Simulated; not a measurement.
## Gd: equation of state with PBEsol

Gd:

```
Gd
1.0
    -2.02500    2.02500    2.02500
     2.02500   -2.02500    2.02500
     2.02500    2.02500   -2.02500
Gd
1
Cartesian
  0.0000 0.0000 0.0000
```

This isn't the form of Gd at room conditions, which is hcp.

```yaml
Program: an electronic-structure code
Task: equation of state
Functional: PBEsol
Potentials_or_basis: built-in PAW
Cutoff: 420 eV
Density_cutoff: 1680 eV
k_mesh: 9 × 9 × 9
Occupations: fermi-dirac, width 0.05 eV
Spin: collinear spin, ferromagnetic start
Starting_moments: "[7.0] μB"
```

```
Equilibrium volume : 30.91 Å³/atom (rough: see the caveat)
Bulk modulus       : 37 GPa (rough)
```

Energy against volume, from the lowest point:
```tsv
volume (Å³/atom)	energy (meV/atom)
31.222	0.00
31.886	3.04
32.551	8.94
33.215	17.42
33.879	28.18
34.544	41.02
35.208	55.75
```

All runs of the series together: 16 s on 2 threads of Arm Neoverse V2, on a shared host.

Caveat: the minimum lies near or beyond the end of the volumes run. The state reached can hang on the start; a lower one may exist.
